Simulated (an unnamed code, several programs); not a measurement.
CaCl₂ (started from an entry of an open crystallographic database), relaxed with r2SCAN in the unnamed code (plane waves, PAW): it is orthorhombic, Pnnm (No. 58); conventional cell a = 6.247 Å, b = 6.492 Å, c = 4.153 Å, 28.07 Å³ an atom. Ca has 6 Cl at 2.74–2.75 Å; Cl has 3 Ca at 2.74–2.75 Å. The cell was then scaled with its shape and fractional coordinates held, which makes it stiffer than a relaxed compression. Calculated for a static, non-magnetic cell.

```
V (Å³/atom)  E (meV/atom)
     26.389         13.24
     27.231          3.14
     28.073          0.00
     29.757         10.55
```

Task: Pass a cubic E = c₀ + c₁u + c₂u² + c₃u³, with u = V − 27.863 Å³, through these points.

Result: c₀ = 0.19, c₁ = -1.796, c₂ = 4.373, c₃ = -0.2827 (meV and Å³).

Task: Where is the minimum, and what bulk modulus follows?

Result: dE/du = 0 at u = +0.210, so V₀ = 28.07 Å³. B = V₀ d²E/dV² = 28.07 × (2c₂ + 6c₃u) = 28.07 × 8.390 = 236 meV/Å³, and 1 meV/Å³ is 0.16022 GPa: 38 GPa. A third-order Birch-Murnaghan fit to all five points gives 28.08 Å³ and 37 GPa.

Task: Predict the energy and the pressure at the withheld volume, 28.915 Å³.

Result: With u = +1.052: E ≈ 2.81 meV and P = −dE/dV ≈ -1.04 GPa. The run gives 2.77 meV and, from its stress, -1.03 GPa.

Cost: 5 of the runs behind this (r2SCAN single point; inputs of 6 atoms) needed 11 to 13 s of wall time each (median 12 s), on 2 threads of Arm Neoverse V2. Launch command: `dft run input.yaml --threads 2 --pin off --max-ram 3686MiB --backend cpu --events-out ev --progress --plain --runs-dir out`. The hosts were shared, so the times are rough. The unnamed code was a development build.
